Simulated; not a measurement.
WS2 as a 2H monolayer was relaxed with 5 functionals in a PAW code, cell and atoms free, the symmetry of the start kept (meshes: PBE 12×12×1, r2SCAN 12×12×1, PBEsol 12×12×1, LDA 12×12×1, HSE06 6×6×1). No spin polarisation and no zero-point or thermal motion.

The PBE result:
```
CELL_PARAMETERS angstrom
3.18746 0.00000 0.00000
-1.59373 2.76042 0.00000
0.00000 0.00000 30.83257
ATOMIC_POSITIONS crystal
W 0.33333 0.66667 0.29190
S 0.66667 0.33333 0.34286
S 0.66667 0.33333 0.24094
```
The sheet repeats along a and b alone.

The sheet's in-plane cell has a = 3.187 Å, b = 3.187 Å (γ = 120.0°), and its outermost atoms lie 3.14 Å apart along the normal. W has 6 S at 2.42 Å; S has 3 W at 2.42 Å.

Problem. What lattice does r2SCAN give?

Solution. a = 3.180 Å; the area differs by -0.4 % from PBE's. Around W lie 6 S at 2.41 Å; around S lie 3 W at 2.41 Å.

Problem. How does the cell change with HSE06?

Solution. a = 3.158 Å; the area differs by -1.8 % from PBE's. Around W lie 6 S at 2.40 Å; around S lie 3 W at 2.40 Å.

Problem. Held at the r2SCAN cell, what mean stress do LDA and PBE find, and does its sign point to their own minimum?

Solution. Yes. LDA -3.93 N/m, and its relaxed area is -3.4 % from r2SCAN's; PBE +0.98 N/m, and its relaxed area is +0.4 % from r2SCAN's. Compression counts positive, so a positive stress asks for a larger cell.

Problem. How do the relaxed cells compare with measured ones?

Solution.
Set against measured values:
- Lattice constant a, measured 3.17 Å: PBE 3.187 (+0.6 %), r2SCAN 3.180 (+0.3 %), PBEsol 3.146 (-0.8 %), LDA 3.125 (-1.4 %), HSE06 3.158 (-0.4 %). Source: 3.17 ± 0.04 Å (in-plane lattice constant of single-layer WS2 on Au(111); X-ray photoelectron diffraction with R-factor analysis; monolayer; on Au(111); From R-factor fit of XPD patterns to multiple-scattering simulations assuming the 1H phase; layer supported on Au(111); “Growth and Structure of Singly-Oriented Single-Layer Tungsten Disulfide on Au(111)”, 2018, arxiv:1806.04928).
The calculated lattice is static; the measured one holds thermal expansion and zero-point motion. Reports marked as nanostructured, strained, doped, implanted or mixed samples, and transport gaps, were set aside.

No spin-orbit coupling is included; it can move band edges with weight on the heavy atoms by tenths of an eV.

The meshes of the hybrids are coarse, so their gaps aren't converged to the digits shown.

Wall times with 3 atoms in the input: LDA single point, 6.9 s; PBE band structure, 8.2 s; LDA relaxation, 22 s; PBEsol relaxation, 23 s; r2SCAN relaxation, 41 s; PBE relaxation, 45 s; HSE06 relaxation, 4.8 min. They ran on 4 threads of Arm Neoverse N1. Launch command: `dft run input.yaml --threads 4 --pin off --max-ram 7372MiB --backend cpu --events-out ev --progress --plain --runs-dir out`. This isn't a like-for-like benchmark. The hosts were shared, and the program was a development build.
